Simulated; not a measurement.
# Ga: the effect of functional

The system is Ga.

```
Ga
1.0
     1.37372   -3.99948    0.00000
     1.37372    3.99948    0.00000
    -0.11666    0.00000    3.30758
Ga
2
Direct
  0.13100 0.86900 0.75000
  0.86900 0.13100 0.25000
```

This isn't the form of Ga at room conditions, which is orthorhombic.

The cell isn't the ideal one: volume scaled by 0.98.

Alike in all runs:

* Program: an electronic-structure code
* Task: single point
* Potentials or basis: all-electron LAPW, scalar-relativistic
* Basis error allowed: 0.001 eV/atom
* k mesh: 10 × 10 × 8
* Occupations: fermi-dirac, width 0.05 eV
* Spin: no spin polarisation

| functional | cutoff | pressure (GPa) | largest force (eV/Å) |
| --- | --- | --- | --- |
| LDA | 261 eV (chosen from the basis error) | ? | ? |
| PBEsol | 260 eV (chosen from the basis error) | -0.8 | 0.20 |
| r2SCAN | 260 eV (chosen from the basis error) | -0.2 | 0.22 |

**Question.** What does the run with functional LDA give?

**Answer.** Pressure -3.0 GPa; largest force 0.19 eV/Å.

Wall times with 2 atoms in the input: PBEsol single point, 37 s; LDA single point, 52 s; r2SCAN single point, 57 s. They ran on one thread of Intel Xeon at 2.7 GHz. The times give a sense of scale, and aren't a controlled comparison. The hosts were shared, and the program was a development build.
